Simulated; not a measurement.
## Computed properties of GdCu2Si2

```yaml
crystal:
  lattice:
    - [-1.96100, 1.96100, 4.99650]
    - [1.96100, -1.96100, 4.99650]
    - [1.96100, 1.96100, -4.99650]
  atoms:
    - { symbol: Gd, position: [0.00000, 0.00000, 0.00000] }
    - { symbol: Si, position: [0.36800, 0.36800, 0.00000] }
    - { symbol: Si, position: [0.63200, 0.63200, 0.00000] }
    - { symbol: Cu, position: [0.75000, 0.25000, 0.50000] }
    - { symbol: Cu, position: [0.25000, 0.75000, 0.50000] }
```

Atoms are numbered in the order listed.

The conventional cell has a = 3.922 Å, b = 3.922 Å, c = 9.993 Å, α = 90.00°, β = 90.00°, γ = 90.00°. Gd (atom 1) has 8 Si at 3.07 Å and 8 Cu at 3.18 Å as nearest neighbours. Si (atom 2) is surrounded by 4 Cu at 2.29 Å. Cu (atom 4) is surrounded by 4 Si at 2.29 Å.

The cell comes from COD entry 1537732, which wasn't checked; take it as a given geometry.

Semilocal functionals without a Hubbard term describe localised f shells poorly; where the shell is localised, the real material differs.

The magnetic state is the one reached from the start moments; no search over orders was made, so it needn't be the ground state.

No spin–orbit coupling, which matters for the heavy atoms here.

Levels of theory: DFT, PBE, all-electron LAPW, scalar-relativistic; DFT, PBE, PAW with the program's default frozen-core files, scalar-relativistic.

For LAPW: a Γ-centred 8×8×11 k mesh, Fermi–Dirac smearing of 0.08 eV, basis error target 1 meV/atom, spin-polarised from start moments Gd1 7 μB; this mesh doesn't keep the crystal's whole symmetry, which leaves small spurious terms. PAW takes a cutoff of 420 eV at this cell. The runs share mesh, smearing and spin set-up. Values come from LAPW unless marked.

```json
{
  "Bader charges (from the PAW run)": "Gd1 +1.44, Si2 -0.30, Cu4 -0.42 e",
  "Moments in the spheres": "Gd1 6.96, Si2 -0.02, Cu4 -0.01 μB",
  "Moment of the cell": "6.99 μB",
  "Stress xx, yy, zz (compression positive)": "10.47, 10.47, 2.20 GPa",
  "Density of states at the Fermi level (0.2 eV bin)": "1.33 states/eV per cell",
  "Largest force": "2.163 eV/Å on Si2",
  "Volume per atom": "15.37 Å³"
}
```

(1) Pressure at this cell: what does the calculation give?

(2) Predict this quantity. Band gap.

(3) Give the computed value. Löwdin charges (with 0.41 e of the cell spilling out of the atomic basis, so their sizes and signs hang on that basis).

Answers

(1) 7.71 GPa.

(2) none: bands cross the Fermi level, a metal.

(3) Gd1 0.04, Si2 -0.56, Cu4 0.74 e.

Time and hardware: of two timed runs behind this (inputs of 5 atoms), the shorter took 60 s of wall time and the longer 3.7 min, on 2 threads (processor not recorded). The program was a development build.
